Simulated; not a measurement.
# Compressing Li3Pb: a fit and a missing row

Li3Pb, Fm-3m, a = 6.702 Å. The structure is a COD entry; whether it is the stable form wasn't checked. The program: PBE, PAW, 420 eV, Γ-centred 12×12×12 mesh on 4 atoms, Gaussian smearing 0.10 eV; no spin polarisation. Symmetry fixes shape and atoms, so the cell is only scaled; pressure is positive in compression.

```
V (Å³/atom) P (GPa)
     16.554     4.17
     17.119        ?
     17.683     1.77
     18.247     0.81
     18.812    -0.01
     19.376    -0.72
     19.940    -1.33
     20.693    -2.02
```

Task: Take V0 = 18.812 Å³/atom, count pressures from its P0 = -0.01 GPa, fit the third-order Birch–Murnaghan form to the other rows, and predict the missing pressure.

Result: With the Eulerian strain f = ½[(V0/V)^(2/3) − 1] and y = (P − P0)/[3f(1 + 2f)^(5/2)], the form is the line y = B0 + 1.5 B0 (B0′ − 4) f. Rows (f, y): 0.04449, 25.31; 0.02106, 25.41; 0.01027, 25.30; -0.00975, 25.50; -0.01904, 25.46; -0.03078, 25.51. Means f = 0.002708, y = 25.415; Σ(Δf)² = 0.003889, ΣΔfΔy = -0.01057; the slope is their ratio. y = 25.42 − 2.717 f GPa, so B0 = 25.4 GPa and B0′ = 4 + 2 × (-2.717)/(3 × 25.42) = 3.93. At V = 17.119, f = 0.03244, y = 25.332 and P = 2.87 GPa. The run gave 2.88 GPa, so the fit is 0.01 GPa too low, a small miss on the scale of the series.

Spin–orbit coupling is left out, which can shift energies with elements as heavy as these.

Wall times with 4 atoms in the input, where recorded: PBE single point (7 runs), 4.2 to 7.1 s each; PBE cell relaxation, 17 s. They ran on one thread of Arm Neoverse V1. Launch command: `dft run input.yaml --threads 1 --pin off --max-ram 2560MiB --backend cpu --events-out ev --progress --plain --runs-dir out`. Each time covers all that its run computed. The hosts were shared with other jobs. The program was a development build.
